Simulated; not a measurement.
# HgSe (F-43m): single point with PBEsol

Aim: the single point of HgSe with PBEsol.

Everything below comes from runs of the program. Logs are shortened: lines on timing, memory, paths and dates and some standing lists are left out, and cuts for length are marked.

**1. The undisturbed crystal**

Symmetry: F-43m, No. 216, cubic system. The conventional cell has a = 6.078 Å, b = 6.078 Å, c = 6.078 Å, α = 90.00°, β = 90.00°, γ = 90.00°. Hg (site symmetry -43m) is surrounded by 4 Se at 2.63 Å. Se (site symmetry -43m) has 4 Hg at 2.63 Å as nearest neighbours.

**2. Single point, PBEsol (another cell of the same crystal, with 2 atoms)**

input.yaml

```yaml
crystal:
  lattice:
    - [4.29779502, 0.0, 0.0]
    - [2.14889751, 3.7219996676, 0.0]
    - [2.14889751, 1.2406665559, 3.5091349394]
  atoms:
    - { symbol: Hg, position: [0.0, 0.0, 0.0] }
    - { symbol: Se, position: [0.75, 0.75, 0.75] }
hamiltonian:
  xc: pbesol
  pseudopotentials: { kind: paw }
kpoints:
  mp_grid: { grid: [8, 8, 8] }
scf:
  occupations: { method: gaussian, width: 0.05 }
output:
  forces: true
  stress: true
  eigenvalues: true
  write_density: true
  write_potential: true
  elf: true
  volumetric_format: npy
```

Potentials or basis: built-in PAW.

Launch:

```bash
> dft run input.yaml --threads 2 --pin off --max-ram 5632MiB --backend cpu --events-out ev --progress --plain --runs-dir out
```

What it wrote:

```text
Warning: RAYON_NUM_THREADS=2 ignored (pool sized by the plan → 2); use --threads N
Engine: dft, x86_64-unknown-linux-gnu
Pseudopotentials: kind: paw
Pseudopotential: Hg, paw, valence charge 20, recommended cutoff 420 eV (normal), Hg.paw
Pseudopotential: Se, paw, valence charge 16, recommended cutoff 420 eV (normal), Se.paw
Functional definition: PBEsol
  exchange = pbesol_x
  correlation = pbesol_c
Crystal: 2 atoms, lattice volume = 56.133 Å³
Basis set: ecut = 420 eV, 1067 PW (Γ), exchange–correlation on 60×60×60 points (8 copies of the dense FFT grid, shifted against one another)
Bands: 22, of which v1, the nominal top of the filled ones, is band 18 counted from 1 (17 counted from 0)
Symmetry: 24 space group operations
Space group: F-43m (ITA 216), of the structure as read, at distance tolerance 3.8e-5 Å
k-points: 29 of 512 (time reversal used)
Non-local potential: Hg, projectors of the file, l = 0: 3, l = 1: 2, l = 2: 2, l = 3: 1
Non-local potential: Se, projectors of the file, l = 0: 2, l = 1: 2, l = 2: 3, l = 3: 1
PAW form: soft (Blöchl's): semilocal exchange-correlation on the pseudo side does not see the compensation charge
PAW frozen core: Hg, regenerated for the run's functional, and the local potential with it (the file was generated under x = pbe(κ = 0.804, μ = 0.2195149727645171), c = pbe(β = 0.06672455060314922))
PAW frozen core: Se, regenerated for the run's functional, and the local potential with it (the file was generated under x = pbe(κ = 0.804, μ = 0.2195149727645171), c = pbe(β = 0.06672455060314922))
PAW one-centre angular grid: Hg, 590 points (default); XC on 64 Gauss nodes
PAW one-centre angular grid: Se, 590 points (default); XC on 64 Gauss nodes
Initial density: superposition of atomic densities (neutral atoms: chi_scale 0, normalization atom), corrected by the library's trained network
Initial wavefunctions: pseudopotential atomic-orbital guess
Functional: x = pbesol(κ = 0.804, μ = 0.12345679012345678), c = pbesol(β = 0.046)
SCF iter   1: F=—  HF=-19092.623725 eV  |F-HF|=—  |Δ(HF+E_count)|=         —  Δρ=3.38e-3  dr2=1.01e-2  ethr=1.77e-3  ⟨swp⟩=6.0  Hψ=2771  notcnv=0
preconditioner: auto → none  [insulator: Δε(μ)=0.554 eV  Ē_g=11.231 eV  σ=0.050 eV  W_gap=0.66  n_scr=14 (ndim 8)  ℏωp=21.0 eV  f_vac=0.193  D(μ)=0.12/eV (n_scr^D=0)  ε∞_Penn≈4.5]
SCF iter   2: F=—  HF=-19092.621640 eV  |F-HF|=—  |Δ(HF+E_count)|=   2.09e-3  Δρ=1.04e-3  dr2=3.74e-4  ethr=2.80e-5  ⟨swp⟩=2.0  Hψ=1247  notcnv=0
SCF iter   3: F=—  HF=-19092.621713 eV  |F-HF|=—  |Δ(HF+E_count)|=   7.34e-5  Δρ=5.12e-4  dr2=1.01e-4  ethr=1.04e-6  ⟨swp⟩=2.0  Hψ=1045  notcnv=0
SCF iter   4: F=—  HF=-19092.621771 eV  |F-HF|=—  |Δ(HF+E_count)|=   5.77e-5  Δρ=1.78e-4  dr2=1.80e-5  ethr=2.79e-7  ⟨swp⟩=2.0  Hψ=897  notcnv=0
SCF iter   5: F=—  HF=-19092.621776 eV  |F-HF|=—  |Δ(HF+E_count)|=   4.88e-6  Δρ=2.94e-5  dr2=4.02e-7  ethr=4.99e-8  ⟨swp⟩=2.0  Hψ=871  notcnv=0
SCF iter   6: F=-19092.621776 eV  HF=-19092.621776 eV  |F-HF|=4.66e-8  |Δ(HF+E_count)|=   4.37e-7  Δρ=8.91e-6  dr2=2.08e-8  ethr=2.78e-10  ⟨swp⟩=9.3  Hψ=4383  notcnv=0
SCF 1 converged in 6 iterations: F = -19092.621776 eV  dr2 = 2.08e-8
SCF converged after 6 iterations
Free energy (F): -19092.621776 eV
Harris-Foulkes:  -19092.621776 eV  (|F-HF|=4.66e-8)
Internal energy: -19092.621626 eV  (E = F + TS)
E sigma→0 (E₀):  -19092.621701 eV
Entropy (-TS):   -0.000151 eV (-0.075 meV/atom)
Fermi energy:    8.773181 eV
--- Per-component energies (eV) ---
  E_band       = -875.567071
  E_kinetic    = 721.903540
  E_local      = -5781.058428  (includes V_loc(G=0)·N_el)
  E_nonlocal   = -515.648460
  E_hartree    = 2641.820421
  E_xc         = -321.745549
  E_vxc        = -359.108859  (∫ρ·V_xc dr)
  E_paw        = -11668.464293  (= ΣΔE_a)
  E_vpaw       = -225.297911  (= ΣTr[D̂ρ^β])
  E_aug_tail   = 0.000306  (compensation charges beyond the density's cutoff)
  E_ewald      = -4170.766265
  E_core_change = 1.337102  (= ΣΔE_core)
  E_smearing   = -0.000151  (= −TS)
  E_closure    = 0.000000  (closes the sum)
  Σ components = -19092.621776   (vs F -19092.621776, Δ=0.00e0)
--- Forces (eV/Å), atoms counted from 1 ---
  atom   1  Hg     0.00000000    -0.00000000    -0.00000000
  atom   2  Se     0.00000000     0.00000000     0.00000000
  max |Σ_I F_I| component: 3.04e-17 eV/Å
--- Stress (GPa, compression-positive) ---
        1.499625       0.000000      -0.000000
        0.000000       1.499625       0.000000
       -0.000000       0.000000       1.499625
  P = ⅓ Tr σ = 1.4996 GPa (14.996 kbar)
--- Band table (eV; the first three rows and the last of 29) ---
  k-point 0: bands = ["-105.7757", "-54.1877", "-54.1877", "-54.1877", "-38.8149", "-38.8149", "-38.8149", "-38.8114", "-38.8114", "-4.7488", "1.5743", "1.5743", "1.5743", "2.3296", "2.3296", "7.7304", "8.7580", "8.7580", "8.7580", "14.1837", "14.1837", "14.1837"]
  k-point 1: bands = ["-105.7757", "-54.1878", "-54.1877", "-54.1877", "-38.8149", "-38.8149", "-38.8149", "-38.8114", "-38.8114", "-4.6810", "1.6007", "1.6051", "1.6051", "2.3271", "2.3271", "6.8580", "8.5965", "8.5965", "9.3308", "13.8175", "14.4027", "14.4027"]
  k-point 2: bands = ["-105.7757", "-54.1879", "-54.1877", "-54.1877", "-38.8150", "-38.8149", "-38.8149", "-38.8114", "-38.8114", "-4.5122", "1.6737", "1.6737", "1.7391", "2.3323", "2.3323", "5.4666", "8.2367", "8.2367", "9.7634", "14.0118", "14.7913", "14.7913"]
  k-point 28: bands = ["-105.7757", "-54.1880", "-54.1880", "-54.1879", "-38.8151", "-38.8150", "-38.8149", "-38.8114", "-38.8113", "-4.0974", "1.8668", "1.9767", "2.2419", "2.2727", "2.9517", "3.4139", "5.9674", "6.3038", "12.3576", "13.7860", "14.7507", "16.0779"]
```

Wall time 5.5 s (2 threads of Intel Xeon at 2.50GHz (Skylake/Cascade Lake), shared host); peak memory 0.38 GiB.

What came out:

* Free energy: -19092.6218 eV
* Pressure: 1.5 GPa
* Band gap on the k mesh: none (metal or under the smearing width)

Levels at points of the mesh, in eV from the Fermi level:
```csv
k point,band 16,band 17,band 18,band 19,band 20,band 21
"(0.00, 0.00, 0.00)",-1.04,-0.02,-0.02,-0.02,5.41,5.41
"(0.00, 0.00, -0.50)",-5.59,-1.00,-1.00,1.02,6.18,6.18
"(0.00, -0.50, -0.50)",-5.14,-2.35,-2.35,2.72,2.86,8.29
```

Caveat: the PAW data sets come from PBE, with cores solved anew for the run's functional, which leaves a small shift of forces and pressure. The run has no spin-orbit coupling, so splittings on Hg are missing.
